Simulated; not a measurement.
## YSi₂Ru₂: a prediction, then the measurements

All numbers below come from DFT r2SCAN, scalar-relativistic, plane waves, PAW.

Cutoff 500 eV; k points 12×12×12 on the computed 5-atom cell (Γ-centred); Gaussian smearing, width 0.10 eV; no spin polarisation.

Relaxed structure, symmetry kept:

```cif
data_structure
_symmetry_space_group_name_H-M 'I4/mmm'
_symmetry_Int_Tables_number 139
_cell_length_a 4.1659
_cell_length_b 4.1659
_cell_length_c 9.5360
_cell_angle_alpha 90.000
_cell_angle_beta 90.000
_cell_angle_gamma 90.000
_cell_volume 165.50
loop_
_atom_site_label
_atom_site_type_symbol
_atom_site_symmetry_multiplicity
_atom_site_Wyckoff_symbol
_atom_site_fract_x
_atom_site_fract_y
_atom_site_fract_z
_atom_site_occupancy
Y1 Y 2 a 0.00000 0.00000 0.00000 1
Si1 Si 4 e 0.00000 0.00000 0.36693 1
Ru1 Ru 4 d 0.00000 0.50000 0.25000 1
```

* Space group: I4/mmm (No. 139)
* Volume per atom: 16.55 Å³
* Generalised Kohn–Sham band gap: none (metal)
* Density of states at the Fermi level: 2.07 states/eV per cell
* Löwdin character within 0.5 eV of the Fermi level: Ru 4d 48 %, Y 4d 25 %, Si 3p 15 %, unprojected 5 %
* Bulk modulus: 156 GPa
* Its pressure derivative: 5.1
* Bader charges (e): Y (1 in the cell) 1.81, Si (2 in the cell) 0.25, Ru (2 in the cell) -1.16

**Experimental background.**

“Revealing the intrinsic electronic structure and complex fermiology of YRu2Si2 using angle-resolved photoemission spectroscopy”, 2023, arxiv:2304.07871 quotes, for a bulk crystal of YSi2Ru2: lattice constant a 4.158 ± 0.0006 Å; lattice constant c 9.546 ± 0.002 Å.

Measured lattice constant a of YSi2Ru2: 4.158 Å (quoted in the paper above). This calculation gives 4.166 Å (+0.2 %). Measured lattice constant c of YSi2Ru2: 9.546 Å (quoted in the paper above). This calculation gives 9.536 Å (-0.1 %). The calculation is for 0 K without zero-point motion.

Wall-clock times with 5 atoms in the input, where recorded: r2SCAN fixed-volume relaxation (7 runs), 3.3 to 4.8 min each; r2SCAN single point, 3.7 min; r2SCAN cell relaxation, 3.8 min. They ran on one thread of Arm Neoverse V1. Launch command: `dft run input.yaml --threads 1 --pin off --max-ram 2560MiB --backend cpu --events-out ev --progress --plain --runs-dir out`. Each time covers all that its run computed. The hosts were shared, and the program was a development build.
